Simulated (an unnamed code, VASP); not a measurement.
Si: VASP beside the unnamed code

```
CELL_PARAMETERS angstrom
3.53004 0.00000 0.00000
-1.76502 3.05710 0.00000
0.00000 0.00000 2.18809
ATOMIC_POSITIONS crystal
Si 0.00000 0.00000 0.00000
Si 0.33333 0.66667 0.50000
Si 0.66667 0.33333 0.50000
```

Alike in both runs: task relaxation of cell and atoms; functional PBEsol; k mesh 6 × 6 × 8; occupations gaussian, width 0.1 eV; no spin polarisation.

|  | VASP | unnamed code |
| --- | --- | --- |
| version | VASP 6.6.1 | unnamed code |
| potentials or method | VASP PAW PBE potentials, release 64 (Si) | scalar-relativistic, plane waves, PAW |
| plane-wave cutoff (eV) | 600 | 420 |
| valence electrons in the cell | 12 | 12 |

The unnamed code gave:

```
gap on the k mesh at the Fermi level, each at its own relaxed structure (eV) : none
relaxed volume (Å³/atom)                                                     : 14.39
relaxed cell length with the largest relative difference (Å)                 : 2.595
energy change over the relaxation (meV/atom)                                 : -2597
```

Estimate VASP's values.

gap on the k mesh at the Fermi level, each at its own relaxed structure (eV): none; relaxed volume (Å³/atom): 14.43; relaxed cell length with the largest relative difference (Å): 2.598; energy change over the relaxation (meV/atom): -2611.

A gap of «none» marks a metal or a gap that the smearing closes.

Caveats: the volume moved by over 15 % (VASP); the PAW data sets were made with another functional, which shifts forces and pressure a little (VASP).

Run times:

- unnamed code: 13 s of wall time on 1 thread of an Intel Xeon Platinum 8259CL (Skylake/Cascade Lake), started by `dft run input.yaml --threads 1 --pin off --max-ram 2560MiB --backend cpu --events-out ev --progress --plain --runs-dir out`.

Each run was timed once on a host shared with other jobs, which can slow it. The unnamed code's time covers its whole relaxation, of 13 steps. The unnamed code was a development build. These times show the scale of the cost.
